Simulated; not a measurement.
Crystal: Pb.

```
CELL_PARAMETERS angstrom
-1.97966 1.97966 1.97966
1.97966 -1.97966 1.97966
1.97966 1.97966 -1.97966
ATOMIC_POSITIONS crystal
Pb 0.00000 0.00000 0.00000
```

This isn't the form of Pb at room conditions, which is fcc.

Base run:

* Program: an electronic-structure code
* Functional: r2SCAN
* Potentials or basis: all-electron LAPW, scalar-relativistic
* Cutoff: 163 eV (chosen from the basis error)
* Basis error allowed: 0.001 eV/atom
* k mesh: 9 × 9 × 9
* Occupations: fermi-dirac, width 0.05 eV
* Spin: no spin polarisation

Its results: pressure -0.4 GPa.

Task: The run is repeated on the same cell with these changes: functional from r2SCAN to PBEsol. What comes out?

Result: Pressure -2.0 GPa.

Cost: of two timed runs behind this, the shorter took 5 s of wall time and the longer 5.7 s, on one thread of Intel Xeon Platinum 8488C (Sapphire Rapids). The hosts were shared, so the times are rough. The program was a development build.
